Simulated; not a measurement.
**WO3: ab initio molecular dynamics**

This session takes WO3 and sets out to run short molecular dynamics at set temperatures.

Program: an electronic-structure code. Level of theory: DFT PBEsol, scalar-relativistic, plane waves, PAW. These are calculated values, not measurements.

## (1) The starting structure

It takes space group Pm-3m (No. 221, cubic). The conventional cell has a = 3.806 Å, b = 3.806 Å, c = 3.806 Å, α = 90.00°, β = 90.00°, γ = 90.00°. W (site symmetry m-3m) is surrounded by 6 O at 1.90 Å. O (site symmetry 4/mmm) has 2 W at 1.90 Å as nearest neighbours.

Structure file:

```cif
data_structure
_symmetry_space_group_name_H-M 'P 1'
_symmetry_Int_Tables_number 1
_cell_length_a 3.8062
_cell_length_b 3.8062
_cell_length_c 3.8062
_cell_angle_alpha 90.000
_cell_angle_beta 90.000
_cell_angle_gamma 90.000
_cell_volume 55.14
loop_
_atom_site_label
_atom_site_type_symbol
_atom_site_fract_x
_atom_site_fract_y
_atom_site_fract_z
_atom_site_occupancy
W1 W 0.00000 0.00000 0.00000 1
O1 O 0.00000 0.00000 0.50000 1
O2 O 0.00000 0.50000 0.00000 1
O3 O 0.50000 0.00000 0.00000 1
```

Source of the structure: the Materials Project (structure only).

## (2) A first look at the start

input.yaml

```yaml
crystal:
  lattice:
    - [3.80620475, 0.0, 0.0]
    - [0.0, 3.80620475, 0.0]
    - [0.0, 0.0, 3.80620475]
  atoms:
    - { symbol: W, position: [0.0, 0.0, 0.0] }
    - { symbol: O, position: [0.0, 0.0, 0.5] }
    - { symbol: O, position: [0.0, 0.5, 0.0] }
    - { symbol: O, position: [0.5, 0.0, 0.0] }
basis:
  ecutwfc: 420
kpoints:
  mp_grid: { grid: [6, 6, 6] }
hamiltonian:
  xc: pbesol
scf:
  occupations: { method: gaussian, width: 0.1 }
output:
  forces: true
  stress: true
  eigenvalues: true
```

Command:

```sh
> dft run input.yaml --threads 4 --pin off --max-ram 5120MiB --backend cpu --events-out ev --progress --plain --runs-dir out
```

Log, shortened:

```text
Warning: RAYON_NUM_THREADS=4 ignored (pool sized by the plan → 4); use --threads N
[...]
Pseudopotentials: kind: paw
Pseudopotential: W, paw, valence charge 14, recommended cutoff 420 eV (normal), W.paw
Pseudopotential: O, paw, valence charge 6, recommended cutoff 420 eV (normal), O.paw
Functional definition: PBEsol
[...]
Crystal: 4 atoms, lattice volume = 55.141 Å³
Basis set: ecut = 420 eV, 1045 PW (Γ), exchange–correlation on 54×54×54 points (8 copies of the dense FFT grid, shifted against one another)
Bands: 20, of which v1, the nominal top of the filled ones, is band 16 counted from 1 (15 counted from 0)
Symmetry: 48 space group operations
Space group: Pm-3m (ITA 221), of the structure as read, at distance tolerance 3.8e-5 Å
k-points: 20 of 216
[...]
SCF iter   1: F=—  HF=-11940.145144 eV  |F-HF|=—  |Δ(HF+E_count)|=         —  Δρ=1.70e-2  dr2=1.36e-1  ethr=1.77e-3  ⟨swp⟩=5.7  Hψ=1945  notcnv=0
[...]
SCF iter   7: F=-11940.115328 eV  HF=-11940.115328 eV  |F-HF|=4.98e-8  |Δ(HF+E_count)|=   1.56e-6  Δρ=5.09e-6  dr2=1.33e-8  ethr=3.13e-10  ⟨swp⟩=3.8  Hψ=1660  notcnv=0
[...]
SCF converged after 7 iterations
Free energy (F): -11940.115328 eV
[...]
E sigma→0 (E₀):  -11940.115327 eV
Entropy (-TS):   -0.000002 eV (-0.000 meV/atom)
Fermi energy:    6.258399 eV
[...]
--- Forces (eV/Å), atoms counted from 1 ---
  atom   1  W     -0.00000000    -0.00000000     0.00000000
  atom   2  O      0.00000000     0.00000000     0.00000000
  atom   3  O      0.00000000     0.00000000    -0.00000000
  atom   4  O      0.00000000    -0.00000000    -0.00000000
[...]
--- Stress (GPa, compression-positive) ---
       -1.325213       0.000000       0.000000
        0.000000      -1.325213      -0.000000
        0.000000      -0.000000      -1.325213
  P = ⅓ Tr σ = -1.3252 GPa (-13.252 kbar)
--- Band table (eV; the first three rows and the last of 20) ---
  k-point 0: bands = ["-68.7537", "-32.9796", "-32.9796", "-32.9796", "-12.4044", "-11.5937", "-11.5937", "2.8583", "2.8583", "2.8583", "4.7892", "4.7892", "4.7892", "4.9310", "4.9310", "4.9310", "6.5350", "6.5350", "6.5350", "11.5884"]
[...]
```

It took 0.37 s on 4 threads of Intel Xeon 6975P-C (Granite Rapids), shared host; peak memory 0.36 GiB.

The cell is taken as given, not relaxed at this level.

## (3) Reference: the perfect supercell

input.yaml

```yaml
crystal:
  lattice:
    - [-3.80620475, 3.80620475, 3.80620475]
    - [3.80620475, -3.80620475, 3.80620475]
    - [3.80620475, 3.80620475, -3.80620475]
  atoms:
    - { symbol: W, position: [0.0, 0.0, 0.0] }
    - { symbol: W, position: [0.5, 0.5, 0.0] }
    - { symbol: W, position: [0.5, 0.0, 0.5] }
    - { symbol: W, position: [0.0, 0.5, 0.5] }
    - { symbol: O, position: [0.25, 0.25, 0.0] }
    - { symbol: O, position: [0.75, 0.75, 0.0] }
    - { symbol: O, position: [0.75, 0.25, 0.5] }
    - { symbol: O, position: [0.25, 0.75, 0.5] }
    - { symbol: O, position: [0.25, 0.0, 0.25] }
    - { symbol: O, position: [0.75, 0.5, 0.25] }
    - { symbol: O, position: [0.75, 0.0, 0.75] }
    - { symbol: O, position: [0.25, 0.5, 0.75] }
    - { symbol: O, position: [0.0, 0.25, 0.25] }
    - { symbol: O, position: [0.5, 0.75, 0.25] }
    - { symbol: O, position: [0.5, 0.25, 0.75] }
    - { symbol: O, position: [0.0, 0.75, 0.75] }
  symmetry: { detect: false }
basis:
  ecutwfc: 420
kpoints:
  mp_grid: { grid: [2, 2, 2], shift: [0.5, 0.5, 0.5] }
hamiltonian:
  xc: pbesol
scf:
  occupations: { method: gaussian, width: 0.1 }
output:
  forces: true
  stress: true
  eigenvalues: true
```

Command:

```sh
> dft run input.yaml --threads 4 --pin off --max-ram 5120MiB --backend cpu --events-out ev --progress --plain --runs-dir out
```

Log, shortened:

```text
Warning: RAYON_NUM_THREADS=4 ignored (pool sized by the plan → 4); use --threads N
[...]
[... 4 set-up lines as earlier in the session ...]
[...]
Crystal: 16 atoms, lattice volume = 220.565 Å³
Basis set: ecut = 420 eV, 4213 PW (Γ), exchange–correlation on 90×90×90 points (8 copies of the dense FFT grid, shifted against one another)
Bands: 80, of which v1, the nominal top of the filled ones, is band 64 counted from 1 (63 counted from 0)
Symmetry: 1 space group operations
k-points: 4 of 8 (time reversal used)
[...]
SCF iter   1: F=—  HF=-47760.280936 eV  |F-HF|=—  |Δ(HF+E_count)|=         —  Δρ=1.43e-2  dr2=3.59e-1  ethr=1.77e-3  ⟨swp⟩=5.5  Hψ=1214  notcnv=0  defer=9
[...]
SCF iter  10: F=-47760.197683 eV  HF=-47760.197683 eV  |F-HF|=6.88e-9  |Δ(HF+E_count)|=   5.69e-8  Δρ=8.12e-7  dr2=1.63e-9  ethr=7.81e-11  ⟨swp⟩=8.5  Hψ=1140  notcnv=0
[...]
SCF converged after 10 iterations
Free energy (F): -47760.197683 eV
[...]
E sigma→0 (E₀):  -47760.197660 eV
Entropy (-TS):   -0.000047 eV (-0.003 meV/atom)
Fermi energy:    6.256077 eV
[...]
--- Forces (eV/Å), atoms counted from 1 ---
  atom   1  W      0.00000012    -0.00000015     0.00000074
  atom   2  W     -0.00000024    -0.00000103    -0.00000089
  atom   3  W      0.00000023     0.00000003     0.00000005
  atom   4  W      0.00000005     0.00000098     0.00000013
  atom   5  O      0.00000044     0.00000097    -0.00000177
  atom   6  O      0.00000039     0.00000090     0.00000209
  atom   7  O     -0.00000013    -0.00000081     0.00001064
  atom   8  O     -0.00000013    -0.00000056    -0.00001047
[...]
--- Stress (GPa, compression-positive) ---
       -1.270286       0.000000       0.000000
        0.000000      -1.270278       0.000000
        0.000000       0.000000      -1.270266
  P = ⅓ Tr σ = -1.2703 GPa (-12.703 kbar)
--- Band table (eV) ---
[...]
```

Run time: 1.1 s. Hardware: 4 threads of Intel Xeon 6975P-C (Granite Rapids), shared host; peak memory 0.63 GiB.

## (4) Molecular dynamics, 200 K

111 steps of 4 fs with a Langevin thermostat, velocities drawn for 200 K, at 1.00 times the reference volume.

input.yaml: that of step 3 with these lines changed.

```diff
@@ -22,3 +22,2 @@
     - { symbol: O, position: [0.0, 0.75, 0.75] }
-  symmetry: { detect: false }
 basis:
@@ -30,3 +29,5 @@
 scf:
-  occupations: { method: gaussian, width: 0.1 }
+  occupations: { method: fermi_dirac, width: 0.02 }
+  lower_state_search: "off"
+  convergence: { dr2_threshold: 1.0e-07 }
 output:
@@ -34,2 +35,9 @@
   stress: true
-  eigenvalues: true
+md:
+  timestep: 4.0
+  n_steps: 111
+  ensemble: nvt_langevin
+  temperature: 200.0
+  initial_velocities: maxwell_boltzmann
+  seed: 11799
+  friction: 0.02
```

Command:

```sh
> dft run input.yaml --threads 4 --pin off --max-ram 5120MiB --backend cpu --events-out ev --progress --plain --runs-dir out
```

Log, shortened:

```text
Warning: md: disabling space-group detection — thermal motion breaks the input geometry's symmetry, so no spatial operation reduces the k-mesh or symmetrises the density; time reversal is kept, so that k and −k are solved as one point where they differ and the mesh holds both, and exact [...]
Warning: output.stress: scf.convergence.dr2_threshold = 1e-7 eV (the SCF's general default) is looser than the 1.6e-9 eV advised for a printed stress (1e-10 eV for each atom of the cell: 16). What an SCF threshold leaves in a stress goes as its square root, and in the free energy as the [...]
Warning: RAYON_NUM_THREADS=4 ignored (pool sized by the plan → 4); use --threads N
[...]
[... 4 set-up lines as earlier in the session ...]
[...]
Crystal: 16 atoms, lattice volume = 220.565 Å³
Basis set: ecut = 420 eV, 4213 PW (Γ), exchange–correlation on 90×90×90 points (8 copies of the dense FFT grid, shifted against one another)
Bands: 80, of which v1, the nominal top of the filled ones, is band 64 counted from 1 (63 counted from 0)
[... 1 set-up line as earlier in the session ...]
k-points: 4 of 8 (time reversal used)
[...]
SCF iter   1: F=—  HF=-47760.280523 eV  |F-HF|=—  |Δ(HF+E_count)|=         —  Δρ=1.42e-2  dr2=3.55e-1  ethr=1.77e-3  ⟨swp⟩=6.0  Hψ=1211  notcnv=0  defer=15
[...]
md step     0: t =     0.00 fs  T =   187.5 K  F+E_penalty+E_count = -47760.19768036 eV  E_kin = 0.387780 eV  P_inst = -1.0827 GPa  (9 SCF iters)
[...]
md step     7: t =    28.00 fs  T =   183.5 K  F+E_penalty+E_count = -47760.15017796 eV  E_kin = 0.379531 eV  P_inst = -0.3883 GPa  (8 SCF iters)
[...]
md step    14: t =    56.00 fs  T =   272.2 K  F+E_penalty+E_count = -47760.41343775 eV  E_kin = 0.562928 eV  P_inst = 2.0992 GPa  (8 SCF iters)
[...]
md step    21: t =    84.00 fs  T =   278.0 K  F+E_penalty+E_count = -47760.42418128 eV  E_kin = 0.574957 eV  P_inst = 1.9288 GPa  (9 SCF iters)
[...]
md step    26: t =   104.00 fs  T =   212.2 K  F+E_penalty+E_count = -47760.35417383 eV  E_kin = 0.438831 eV  P_inst = 1.0849 GPa  (8 SCF iters)
md step    27: t =   108.00 fs  T =   209.4 K  F+E_penalty+E_count = -47760.33587801 eV  E_kin = 0.433065 eV  P_inst = 0.9145 GPa  (8 SCF iters)
```

## (5) More of the same log: dynamics (nvt_langevin) at 200 K, volume x 1.0

Output, continued, shortened:

```text
md step    28: t =   112.00 fs  T =   233.9 K  F+E_penalty+E_count = -47760.34958640 eV  E_kin = 0.483664 eV  P_inst = 1.0836 GPa  (9 SCF iters)
[...]
md step    49: t =   196.00 fs  T =   225.2 K  F+E_penalty+E_count = -47760.46788939 eV  E_kin = 0.465686 eV  P_inst = 0.7480 GPa  (8 SCF iters)
[...]
md step    70: t =   280.00 fs  T =   221.5 K  F+E_penalty+E_count = -47760.49030597 eV  E_kin = 0.458199 eV  P_inst = -0.3281 GPa  (9 SCF iters)
[...]
md step    91: t =   364.00 fs  T =   264.8 K  F+E_penalty+E_count = -47760.33445386 eV  E_kin = 0.547743 eV  P_inst = 0.1822 GPa  (8 SCF iters)
[...]
md step   110: t =   440.00 fs  T =   153.2 K  F+E_penalty+E_count = -47760.45587649 eV  E_kin = 0.316893 eV  P_inst = -1.4088 GPa  (9 SCF iters)
[...]
md step   111: t =   444.00 fs  T =   152.1 K  F+E_penalty+E_count = -47760.44806960 eV  E_kin = 0.314526 eV  P_inst = -0.9373 GPa  (9 SCF iters)
SCF converged after 9 iterations
Free energy (F): -47760.448070 eV
[...]
E sigma→0 (E₀):  -47760.448070 eV
Fermi energy:    6.928228 eV
[...]
--- Forces (eV/Å), atoms counted from 1 ---
  atom   1  W     -0.12095751    -1.85619376     1.87781818
  atom   2  W     -0.35934601    -0.00242077     0.59888173
  atom   3  W      0.41531974    -0.49600571     0.13250738
  atom   4  W     -0.44562074     0.68136432    -0.00169530
  atom   5  O     -0.09815523     0.64591026    -0.54561104
  atom   6  O      0.11201232    -0.31935882    -1.26595935
  atom   7  O      0.26624419     0.60952111    -0.05264703
  atom   8  O     -0.12128705     0.07221320    -0.25758815
[...]
--- Stress (GPa, compression-positive) ---
       -1.747163      -0.521270       0.268155
       -0.521270      -1.961345      -0.028201
        0.268156      -0.028202       0.439756
  P = ⅓ Tr σ = -1.0896 GPa (-10.896 kbar)
--- MD trajectory: 111 steps, t = 0.0 → 444.0 fs ---
  final state: T = 152.1 K   F+E_penalty+E_count = -47760.44806960 eV   E_kin = 0.314526 eV
```

It took 1.8 min on 4 threads of Intel Xeon 6975P-C (Granite Rapids), shared host; peak memory 0.68 GiB.

## (6) Traces and frames

Every 6 steps (energy changes from step 0; pressure with its kinetic part):

```csv
time (fs),T (K),potential (meV/atom),pressure (GPa)
0.0,188,0.0,-1.1
24.0,145,10.0,-0.1
48.0,247,-9.4,3.1
72.0,250,-8.8,0.4
96.0,233,-5.3,2.5
120.0,235,-11.2,1.5
144.0,162,-14.9,-0.2
168.0,197,-16.3,0.7
192.0,174,-11.1,0.3
216.0,189,-18.7,1.1
240.0,175,-11.5,0.5
264.0,193,-16.0,1.1
288.0,217,-12.6,-0.2
312.0,201,-10.9,1.3
336.0,205,0.1,-2.4
360.0,236,-4.6,1.6
384.0,259,-15.2,-1.7
408.0,252,-15.3,-1.5
432.0,174,-15.8,-2.1
```

Frames as positions (Å) and forces (eV/Å):

```xyz
16
Lattice="-3.806 3.806 3.806 3.806 -3.806 3.806 3.806 3.806 -3.806" Properties=species:S:1:pos:R:3:forces:R:3 pbc="T T T" time_fs=296.0 T_K=223
W     0.172    0.035    0.019   -0.526   -0.283    0.047
W    -0.087   -0.037    3.843   -1.379   -1.092   -0.373
W    -0.102    3.846    0.060    0.722    0.636   -0.672
W     3.924   -0.084    0.034    1.359    1.497   -0.070
O    -0.004   -0.138    2.051   -0.494    0.686   -0.444
O     0.125   -0.219    5.837    0.399   -0.224    0.475
O    -0.033    3.553    2.053   -0.498   -0.332   -0.457
O     3.859    0.069    2.054    0.416   -0.471    0.229
O     0.090    1.827   -0.006   -0.572   -0.399    0.258
O    -0.064    1.748    3.998    0.079    0.780    0.365
O     0.110    5.617    0.287   -0.141   -0.397   -0.095
O     3.842    1.736   -0.051    0.321   -0.288    0.648
O     1.956   -0.027    0.332   -0.122   -0.524   -0.473
O     1.894   -0.102    3.834    0.379   -0.032    0.672
O     1.905    3.633    0.301    0.462   -0.052   -0.412
O     5.773   -0.265    0.076   -0.404    0.496    0.301
16
Lattice="-3.806 3.806 3.806 3.806 -3.806 3.806 3.806 3.806 -3.806" Properties=species:S:1:pos:R:3:forces:R:3 pbc="T T T" time_fs=444.0 T_K=152
W     0.201    0.072   -0.022   -0.121   -1.856    1.878
W    -0.189   -0.062    3.812   -0.359   -0.002    0.599
W    -0.103    3.863    0.025    0.415   -0.496    0.133
W     4.002   -0.095   -0.004   -0.446    0.681   -0.002
O    -0.140   -0.181    2.049   -0.098    0.646   -0.546
O     0.158   -0.165    5.858    0.112   -0.319   -1.266
O    -0.158    3.452    2.056    0.266    0.610   -0.053
O     3.987   -0.092    2.056   -0.121    0.072   -0.258
O    -0.156    1.782    0.092   -0.228    0.313   -0.060
O    -0.259    1.759    4.024    0.254   -0.890    0.008
O     0.269    5.559    0.295    0.097    1.142   -0.227
O     4.054    1.759    0.019   -0.024   -0.642    0.312
O     1.969    0.013    0.270   -0.541    0.513    0.075
O     1.937    0.149    3.834   -1.567   -0.300    0.005
O     1.859    3.407    0.372    1.326    0.185   -0.429
O     5.743   -0.440    0.036    1.035    0.344   -0.171
```

Pair distribution functions g(r) over the second half, up to half the cell's height:

```csv
r (Å),O-W,O-O
1.65,0.0,0.0
1.75,6.3,0.0
1.85,6.7,0.0
1.95,2.6,0.0
2.05,7.5,0.0
2.15,0.8,0.0
2.25,0.0,0.0
2.35,0.0,0.0
2.45,0.0,0.0
2.55,0.0,1.1
```

## (7) What came out

```
                                                quantity               value
               mean temperature, second half (200 K run)  223 K, spread 39 K
                  mean pressure, second half (200 K run)            -0.4 GPa
mean potential energy above the perfect cell (200 K run)        -13 meV/atom
       mean square move, first to last frame (200 K run)   O 0.07, W 0.07 Å²
```

In words: Over the second half of the 200 K run the temperature averages 223 K, with a standard deviation of 39 K. Among the stored frames no atom gets farther than 0.4 Å from its first place (drift of the whole removed), against a shortest distance of 1.90 Å, but the potential energy lies under that of the perfect cell, so they have moved to new mean places. The time step is on the long side for these atoms. A harmonic crystal at 223 K would hold 27 meV/atom of potential energy; the run holds -13. Runs this short are not equilibrated, so the means are rough. These runs have no spin-orbit coupling; with W it would split and shift bands.
